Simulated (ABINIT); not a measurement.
The system is InP.

```
In P
1.0
     4.16811    0.00000    0.00000
    -2.08406    3.60969    0.00000
     0.00000    0.00000    6.83999
In P
2 2
Direct
  0.33333 0.66667 0.00020
  0.66667 0.33333 0.50020
  0.33333 0.66667 0.37480
  0.66667 0.33333 0.87480
```

Measurements of this composition are mostly on another form, of space group No. 216.

Base run:

* Program: ABINIT 10.8.3 (patched build)
* Functional: revPBE
* Potentials or basis: JTH PAW PBE v2.0
* Cutoff: 707 eV
* k mesh: 7 × 7 × 4
* Occupations: fermi-dirac, width 0.05 eV
* Spin: no spin polarisation

Its results: band gap on the k mesh 0.74 eV, direct; pressure 2.7 GPa.

Question: The run is repeated on the same cell with these changes: functional from revPBE to PW91. What comes out?

Answer: Band gap on the k mesh 0.59 eV, direct; pressure 1.3 GPa.

PW91 binds more tightly than revPBE, so the same cell stands under less pressure.

Caveats: the PAW data sets were made with another functional, which shifts forces and pressure a little; spin-orbit coupling is left out, which moves the levels of the heavy elements.

Wall time of the runs with 4 atoms in the input: revPBE single point, 94 s; PW91 single point, 1.7 min. They ran on one thread of Arm Neoverse V1. Launch command: `abinit run.abi > log 2>&1`. Each time covers all that its run computed. The hosts were shared with other jobs, which can slow a run.
